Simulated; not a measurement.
**From the elastic tensor of YSb at 3 GPa (stress–strain coefficients) to moduli and sound speeds**

Computed with an electronic-structure code, DFT PBEsol, scalar-relativistic, plane waves, PAW. Cutoff 420 eV, 12×12×12 k-points (Γ-centred), Fermi-Dirac smearing of 0.15 eV. No spin polarisation.

The structure is cubic, space group Fm-3m (No. 225). The conventional cell has a = 6.031 Å, b = 6.031 Å, c = 6.031 Å, α = 90.00°, β = 90.00°, γ = 90.00°. Around Y (site symmetry m-3m) lie 6 Sb at 3.02 Å. Around Sb (site symmetry m-3m) lie 6 Y at 3.02 Å.

In a metal, frequencies and elastic constants depend on the k mesh and the smearing, soft modes and shear constants most.

Relaxed-ion constants (GPa, on the Cartesian axes of the calculation):
```
193.5  19.1  19.1   0.0   0.0   0.0
 19.1 193.5  19.1   0.0   0.0   0.0
 19.1  19.1 193.5   0.0   0.0   0.0
  0.0   0.0   0.0  22.0   0.0   0.0
  0.0   0.0   0.0   0.0  22.0   0.0
  0.0   0.0   0.0   0.0   0.0  22.0
```

Density 6.378 g/cm³; 2 atoms in 54.85 Å³.

The values that follow are for a polycrystal of randomly turned grains, by Hill's mean where one number stands. In a crystal this anisotropic the Voigt and Reuss bounds lie far apart, so Hill's mean and the sound speeds and Debye temperature from it are rough.

With S = C⁻¹: B_V = (C11+C22+C33+2(C12+C13+C23))/9, G_V = (C11+C22+C33−C12−C13−C23+3(C44+C55+C66))/15, 1/B_R = S11+S22+S33+2(S12+S13+S23), 15/G_R = 4(S11+S22+S33−S12−S13−S23)+3(S44+S55+S66); Hill is their mean. Then v_l = √((B+4G/3)/ρ), v_t = √(G/ρ), v_m = [(2/v_t³+1/v_l³)/3]^(−1/3) and Θ = (ħ/k_B)·v_m·(6π²n/V)^(1/3) for n atoms in the volume V; E = 9BG/(3B+G), ν = (3B−2G)/(2(3B+G)) and A^U = 5G_V/G_R + B_V/B_R − 6.

* Bulk modulus, Voigt / Reuss / Hill: 77.3 / 77.3 / 77.3 GPa
* Shear modulus, Voigt / Reuss / Hill: 48.1 / 31.4 / 39.7 GPa
* Young's modulus: 102 GPa
* Poisson ratio: 0.281
* Pugh ratio B/G: 1.94
* Universal anisotropy index: 2.66
* Longitudinal and transverse sound speeds: 4519 and 2496 m/s
* Debye temperature from the mean sound speed: 275 K

Cost: 1 run of about 1.5 core-minutes, on Arm Neoverse V1 (shared hosts).